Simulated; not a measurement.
Input and command of a calculation (plane waves; scalar-relativistic PAW potentials unless the input names others):

```yaml
crystal:
  lattice:
    - [4.8088223222, 0.0, 0.0]
    - [0.0, -4.8088223222, 0.0]
    - [0.0, 0.0, -4.8088223222]
  atoms:
    - { symbol: B, position: [-0.0002184234, -0.0034472284, 0.0003398068] }
    - { symbol: B, position: [0.5031538941, 0.4978225392, 7.48854e-05] }
    - { symbol: B, position: [0.494329735, 0.003044814, 0.5021190071] }
    - { symbol: B, position: [0.0052362545, 0.495756515, 0.5044554179] }
    - { symbol: As, position: [0.7418634841, 0.7468340552, 0.7458420219] }
    - { symbol: As, position: [0.2538672566, 0.2508030107, 0.7539416297] }
    - { symbol: As, position: [0.2449843909, 0.7563224346, 0.243214975] }
    - { symbol: As, position: [0.7567834083, 0.2528638596, 0.2500122561] }
basis:
  ecutwfc: 420
kpoints:
  mp_grid: { grid: [6, 6, 6] }
hamiltonian:
  xc: pbe
  hubbard: { sites: [{ species: As, l: f, u_eff: 30.0 }] }
scf:
  occupations: { method: gaussian, width: 0.05 }
  max_iter: 100
output:
  forces: true
  eigenvalues: true
  stress: true
```

```bash
dft run input.yaml --threads 1 --pin off --max-ram 2560MiB --backend cpu --events-out ev --progress --plain --runs-dir out
```

Problem. What will the program do with this input?

Solution. The program refuses it, because of a U on a shell that isn't there (hamiltonian.hubbard: not typed → {"sites": [{"species": "As", "l": "f", "u_eff": 30.0}]}). Without that key it is accepted.

Abridged log:
```
Error: inconsistent input (hamiltonian.hubbard.sites[].l, hamiltonian.hubbard.sites[].shell): the file of As doesn't list 4f, and it can't be added: PBE doesn't bind the shell 4f of the free atom, whose level lies at +1.10 eV. Type an atom or ion with it (hamiltonian.pseudopotentials.projection_atoms), take another file or name another shell
```